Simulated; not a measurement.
# CuTe: computed DOS

```
Cu Te
1.0
     3.10000    0.00000    0.00000
     0.00000    4.02000    0.00000
     0.00000    0.00000    6.86000
Cu Te
2 2
Direct
  0.00000 0.50000 0.44900
  0.50000 0.00000 0.55100
  0.00000 0.00000 0.22300
  0.50000 0.50000 0.77700
```

The geometry is COD entry 9011846, unchecked; take it as a test cell.

Spin–orbit coupling is left out, though it moves levels of the heavy atoms by tenths of an eV or more.

Level of theory: DFT, PBE, all-electron LAPW, scalar-relativistic.

Numerical set-up: a Γ-centred 11×8×5 k mesh, Fermi–Dirac smearing of 0.05 eV, basis error target 1 meV/atom, no spin polarisation.

States per eV and cell, averaged over 0.6 eV, from -5.8 to 3.6 eV, with energies (bin centres) from the Fermi level; empty bins are left out. The partial columns, the largest 4 alone, are projections on Löwdin-orthogonalised atomic shells (those that the program's projection atoms carry: the occupied ones and, for some elements, an empty d or f shell; other empty shells have no column), summed over atoms of an element. Weights on diffuse s and p shells depend on that basis and aren't pure angular character.

```
E (eV)  total  Cu 3d  Te 5p  Cu 4s  Te 5s
  -5.6   2.98   0.59   1.70   0.51   0.14
  -5.0   1.66   0.59   0.84   0.15   0.06
  -4.4   4.61   2.34   1.85   0.23   0.12
  -3.8   7.41   5.51   1.56   0.11   0.14
  -3.2  10.58   8.84   1.43   0.07   0.10
  -2.6   9.83   9.06   0.60   0.05   0.05
  -2.0   3.93   2.55   1.16   0.10   0.05
  -1.4   3.46   1.56   1.62   0.11   0.05
  -0.8   2.43   0.81   1.41   0.07   0.04
  -0.2   1.55   0.40   1.04   0.02   0.03
   0.4   1.05   0.19   0.78   0.01   0.03
   1.0   0.46   0.04   0.35   0.02   0.02
   1.6   0.64   0.03   0.44   0.08   0.03
   2.2   1.51   0.06   0.69   0.32   0.05
   2.8   2.98   0.10   0.89   0.87   0.07
   3.4   2.49   0.07   0.72   0.84   0.06
```

**Question.** Where is the centre of the filled Cu 3d states between -14 eV and the top of the filled states?

**Answer.** -3.09 eV from the Fermi level.

Timing: the run behind this (4 atoms in its input) took 3.1 min (wall time) on one thread of Arm Neoverse V2, with a peak memory of 0.98 GiB. Command: `dft run input.yaml --threads 1 --pin off --max-ram 4096MiB --backend cpu --events-out ev --progress --plain --runs-dir out`. The host was shared with other jobs. The program was a development build.
